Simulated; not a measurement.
The system is TlCu2S2 (Thalcusite).

```xyz
5
Lattice="-1.8885 1.8885 6.6895 1.8885 -1.8885 6.6895 1.8885 1.8885 -6.6895" Properties=species:S:1:pos:R:3 pbc="T T T"
Tl    0.0000    0.0000    0.0000
Cu    1.8885    0.0000    3.3448
Cu    0.0000    1.8885    3.3448
S     0.0000    0.0000    8.5626
S     0.0000    0.0000    4.8165
```

Base run:

```yaml
Program: an electronic-structure code
Functional: LDA
Potentials_or_basis: built-in PAW
Cutoff: "420 eV (not typed: the program's choice for these potentials)"
k_mesh: 7 × 7 × 7
Occupations: fermi-dirac, width 0.05 eV
Spin: no spin polarisation
```

Its results: band gap on the k mesh none (metal or under the smearing width); pressure -7.5 GPa; largest force 1.147 eV/Å.

Question: After a change of settings the same cell gave: band gap on the k mesh none (metal or under the smearing width); pressure 2.4 GPa; largest force 0.634 eV/Å. Which change was it?
A. functional from LDA to RPBE
B. functional from LDA to PBEsol
C. functional from LDA to PBE

Answer: A.

RPBE binds less tightly than LDA, so the same cell stands under more pressure.

Caveats: spin-orbit coupling is left out, which moves the levels of the heavy elements; the run has no spin polarisation; the PAW data sets come from PBE, with cores solved anew for the run's functional, which leaves a small shift of forces and pressure; forces of over 1 eV/Å show positions far from the minimum, so gaps and moduli don't describe the material at rest (some runs).

Run times: 5 timed runs behind this (inputs of 5 atoms) needed 13 to 21 s of wall time each (median 13 s), on 2 threads of Arm Neoverse V2. For example: LDA band structure, 13 s; PBEsol band structure, 13 s; PBE band structure, 13 s; RPBE band structure, 21 s. This isn't a like-for-like benchmark. The hosts were shared, so the times are rough. The program was a development build.
